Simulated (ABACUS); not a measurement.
# Ba2N: equation of state with PBE

Crystal: Ba2N.

```
Ba N
1.0
     2.01450    1.16307    7.47500
    -2.01450    1.16307    7.47500
     0.00000   -2.32614    7.47500
Ba N
2 1
Cartesian
  0.0000 0.0000 16.4494
  0.0000 0.0000 5.9756
  0.0000 0.0000 0.0000
```

* Program: ABACUS 3.10.1
* Task: equation of state
* Functional: PBE
* Potentials or basis: PseudoDojo NC SR 0.4.1 PBE standard
* Cutoff: 1143 eV
* Density cutoff: 4572 eV
* Basis: plane waves
* k mesh: 8 × 8 × 8
* Occupations: fermi-dirac, width 0.05 eV
* Spin: no spin polarisation
* Radial cutoff of the potentials (pseudo_rcut): 10 bohr
* SCF threshold on the density: 1e-08
* Max SCF steps: 100
* Eigensolver: dav
* Mixing: broyden
* Mixing share: 0.7
* Symmetry key: 1
* Bands: 17

```
Equilibrium volume                        : 35.46 Å³/atom (rough: see the caveat)
Bulk modulus at fixed shape and positions : 30 GPa (rough)
```

Energy against volume, from the lowest point:
| volume (Å³/atom) | energy (meV/atom) |
| --- | --- |
| 32.926 | 19.00 |
| 33.627 | 9.54 |
| 34.327 | 3.41 |
| 35.028 | 0.31 |
| 35.729 | 0.00 |

All runs of the series together: 23 min on 4 threads of Intel(R) Xeon(R) Platinum 8488C (Sapphire Rapids), on a shared host.

Caveat: this release of the barium file is off; the cell was scaled at fixed shape and fractional positions, which overstates the stiffness of a crystal with free parameters, most of all of layers and chains; the fit is rough or its minimum lies at the end of the range. Spin-orbit coupling is left out, which matters for the levels of Ba.
